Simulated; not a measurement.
Crystal: LaP.

```
La P
1.0
     0.00000    3.01250    3.01250
     3.01250    0.00000    3.01250
     3.01250    3.01250    0.00000
La P
1 1
Direct
  0.00000 0.00000 0.00000
  0.50000 0.50000 0.50000
```

Base run:

* Program: an electronic-structure code
* Functional: revPBE
* Potentials or basis: built-in PAW
* Cutoff: 420 eV (not typed: the program's choice for these potentials)
* k mesh: 8 × 8 × 8
* Occupations: fermi-dirac, width 0.05 eV
* Spin: no spin polarisation

Its results: band gap on the k mesh none (metal or under the smearing width); pressure 2.3 GPa.

Problem. The run is repeated on the same cell with these changes: functional from revPBE to r2SCAN; cutoff from 420 eV (not typed: the program's choice for these potentials) to 500 eV (not typed: the program's choice for these potentials). What comes out?

Solution. Band gap on the k mesh 0.05 eV, indirect (least direct gap 0.28 eV); pressure 1.9 GPa.

Caveats: spin-orbit coupling is left out, which moves the levels of the heavy elements; the PAW data sets come from PBE, with cores solved anew for the run's functional, which leaves a small shift of forces and pressure; the magnetic or orbital state may not be the lowest (some runs).

Wall time of the runs with 2 atoms in the input: revPBE band structure, 2.1 s; r2SCAN band structure, 6.5 s. They ran on 2 threads of Intel Xeon Platinum 8259CL (Skylake/Cascade Lake). Each time covers all that its run computed. The hosts were shared, and the program was a development build.
